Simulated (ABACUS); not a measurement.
## Sn2Pt under changes of volume

One of the cells (22.102 Å³/atom); the others are scaled copies at fixed shape and fractional positions:

```xyz
3
Lattice="0.0000 3.2125 3.2125 3.2125 0.0000 3.2125 3.2125 3.2125 0.0000" Properties=species:S:1:pos:R:3 pbc="T T T"
Pt    0.0000    0.0000    0.0000
Sn    4.8187    4.8187    4.8187
Sn    1.6062    1.6062    1.6062
```

* Program: ABACUS 3.10.1
* Functional: PBEsol
* Potentials or basis: PseudoDojo NC SR 0.4.1 PBEsol standard
* Cutoff: 1143 eV
* Density cutoff: 4572 eV
* Basis: plane waves
* k mesh: 7 × 7 × 7
* Occupations: fermi-dirac, width 0.05 eV
* Spin: no spin polarisation

```tsv
volume (Å³/atom)	energy over the lowest point (meV/atom)	pressure (GPa)
20.776	52.83	10.6
21.218	27.86	7.4
21.660	11.30	4.6
22.102	2.29	2.0
22.544	0.00	-0.3
22.986	?	?
23.428	12.62	-4.1
```

Q: What does the run at 22.986 Å³/atom give?

A: Energy over the lowest point 3.67 meV/atom; pressure -2.3 GPa.

Worked out: A Birch-Murnaghan fit of order 3 (a polynomial in V^(-2/3)) to the other rows has its minimum at 22.49 Å³/atom with B0 = V·E''(V) = 112 GPa and B' = 4.9. It gives 3.65 meV/atom at 22.986 Å³/atom, against the run's 3.67, and -dE/dV = -2.3 GPa, against -2.3.

Energies are extrapolated to zero smearing.

Time and hardware: 7 timed runs behind this (PBEsol equation of state; inputs of 3 atoms) needed 25 to 50 s of wall time each (median 42 s), on 4 MPI ranks of AMD EPYC 7R43 (Zen 3). Launch command: `OMP_NUM_THREADS=1 mpirun -np 4 abacus > log`. The hosts were shared with other jobs.
